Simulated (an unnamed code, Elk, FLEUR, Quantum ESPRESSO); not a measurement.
**Fitting the LDA energy curve of MgS**

It takes space group Fm-3m (No. 225, cubic). The conventional cell has a = 5.203 Å, b = 5.203 Å, c = 5.203 Å, α = 90.00°, β = 90.00°, γ = 90.00°. S (site symmetry m-3m) is surrounded by 6 Mg at 2.60 Å. Mg (site symmetry m-3m) has 6 S at 2.60 Å as nearest neighbours.

The cell was scaled at fixed shape and fractions and run with Elk, all-electron APW+lo, large basis; LDA, k mesh 9 × 9 × 9 on the cell of 2 atoms, fermi-dirac occupations of 0.05 eV, no spin polarisation, no spin-orbit coupling. Energies are those that the program minimises, any entropy of the smearing included.

| V (Å³/atom) | energy over the lowest row (meV/atom) |
| --- | --- |
| 16.5529 | 1.63 |
| 16.9051 | 0.00 |
| 17.2573 | 2.16 |
| 17.6095 | ? |
| 17.9617 | 16.34 |
| 18.3139 | 27.72 |
| 18.6661 | 41.57 |

Q: Fit the third-order Birch-Murnaghan form, give V0, B0 and B′, and predict the energy left open.

A: With y = (V0/V)^(2/3), E = E0 + (9 V0 B0/16) [(y - 1)³ B′ + (y - 1)² (6 - 4y)]. Least squares through the rows shown give V0 = 16.8744 Å³/atom, E0 = -0.01 meV, B0 = 83.21 GPa (1 eV/Å³ = 160.218 GPa) and B′ = 4.11, with a largest miss of 0.01 meV. At V = 17.6095 the form with these constants gives 7.72 meV; the run gave 7.72 meV an atom. Other set-ups at this level, from all their volumes (Å³/atom, GPa): FLEUR, all-electron, FLAPW: V0 16.863, B0 83.35; the unnamed code, all-electron LAPW, scalar-relativistic: V0 16.873, B0 83.19; Quantum ESPRESSO, PseudoDojo 0.4.1 SR LDA standard: V0 16.894, B0 83.02. Measured volume: 17.6 Å³/atom at 294.15 K (a printed reference work), so the fit lies -4.1 % from it. The runs are for a static lattice.

Wall time of the runs with 2 atoms in the input, where recorded: LDA equation of state in the unnamed code, 9 s on one thread of AMD EPYC 9B45 (Zen 5). Each time covers all that its run computed. The hosts were shared, and the unnamed code was a development build. Quantum ESPRESSO was version 7.5.
